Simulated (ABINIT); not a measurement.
Runs of ABINIT 10.8.3 (patched build) on WO3. The structure is cubic, space group Pm-3m (No. 221). Conventional cell: a = 3.806 Å, b = 3.806 Å, c = 3.806 Å, α = 90.00°, β = 90.00°, γ = 90.00°. W (site symmetry m-3m) is surrounded by 6 O at 1.90 Å. Around O (site symmetry 4/mmm) lie 2 W at 1.90 Å. The cell comes from a database or a generator and needn't be the stable form of this composition.

| task | level | potentials or basis | cutoff (eV) | fine-grid cutoff | gap on the mesh (eV) | pressure (GPa) | V0 of scaled cells (Å³/atom) | B0 (GPa) |
| --- | --- | --- | --- | --- | --- | --- | --- | --- |
| band structure | PBE | JTH PAW PBE v2.0 | 626 | 1224.51 eV | 0.68 | 4.9 | - | - |
| equation of state | LDA | JTH PAW LDA v2.0 | 626 | 1224.51 eV | - | - | 13.46 | 260 |
| band structure | LDA | JTH PAW LDA v2.0 | 626 | 1224.51 eV | (b) | -6.2 | - | - |
| band structure | r2SCAN | JTH PAW PBE v2.0 | 762 | 1360.57 eV | (c) | (a) | - | - |
| equation of state | PBEsol | JTH PAW PBE v2.0 | 626 | 1224.51 eV | - | - | 13.81 | 246 |

Alike in all rows: no spin polarisation; cell as given; k mesh 7 × 7 × 7; smearing fermi-dirac 0.05 eV.

Question: Fill in the values left out.

Answer: (a) -2.2; (b) 0.56; (c) 0.98.

Caveats: the atomic spheres overlap; spin-orbit coupling is left out, which moves the levels of the heavy elements (some runs); pressures at fixed basis lie under the slope of the energies (some runs); the PAW data sets were made with another functional, which shifts forces and pressure a little (some runs).

A k mesh can miss the band edges, and the runs leave out spin-orbit coupling on W.

Wall-clock times with 4 atoms in the input: LDA band structure, 53 s; PBE band structure, 66 s; LDA equation of state, 4.1 min; r2SCAN band structure, 4.1 min; PBEsol equation of state, 5.8 min. They ran on one thread of Arm Neoverse N1 or Intel Xeon Platinum 8488C (Sapphire Rapids). Launch command: `abinit run.abi > log 2>&1`. The times give a sense of scale, and aren't a controlled comparison. The hosts were shared with other jobs.
